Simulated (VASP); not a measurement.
Wanted: the native input for a VASP 6.6.1 run.

| Quantity | Value |
| --- | --- |
| Task | relaxation of cell and atoms |
| Functional | PBE |
| Potentials or basis | VASP PAW PBE potentials, release 64 (Zr_sv, S) |
| Cutoff | 600 eV |
| k mesh | 9 × 9 × 9 |
| Occupations | fermi-dirac, width 0.05 eV |
| Spin | no spin polarisation |
| Further INCAR settings | ALGO = Fast; EDIFF = 1e-07; IBRION = 2; EDIFFG = -0.01; NSW = 40; ISIF = 3 |

The structure of ZrS lies in POSCAR:

```
ZrS
1.0
    0.0000000000      2.6250000000      2.6250000000
    2.6250000000      0.0000000000      2.6250000000
    2.6250000000      2.6250000000      0.0000000000
Zr S
1 1
Direct
    0.0000000000      0.0000000000      0.0000000000
    0.5000000000      0.5000000000      0.5000000000
```

One way to write it, as run:

INCAR

```
PREC = Accurate
ENCUT = 600
EDIFF = 1E-7
ISMEAR = -1
SIGMA = 0.05
LREAL = F
LASPH = T
NELM = 60
ALGO = Fast
ISIF = 3
LWAVE = F
LCHARG = F
GGA = PE
IBRION = 2
NSW = 40
EDIFFG = -0.01
```

KPOINTS

```
regular mesh
0
Gamma
  9 9 9
```

Potentials or basis: VASP PAW PBE potentials, release 64 (Zr_sv, S).

Launch:

```bash
$ cat potpaw_PBE.64/Zr_sv/POTCAR potpaw_PBE.64/S/POTCAR > POTCAR
$ mpirun -np 1 vasp_std > vasp.out
```

It gave:

```
Relaxed volume                         : 17.87 Å³/atom
Relaxed cell                           : a = 3.697 Å, b = 3.697 Å, c = 3.697 Å, α = 60.00°, β = 60.00°, γ = 60.00°
Space group after relaxing (to 0.05 Å) : Fm-3m (No. 225)
Energy gained by relaxing              : 1.1 meV/atom
Ionic steps                            : 3
Pressure after relaxing                : 0.0 GPa
```

Run time: 87 s on 1 thread of Intel(R) Xeon(R) 6975P-C (Granite Rapids), with other jobs on the host, peak memory 0.18 GiB.
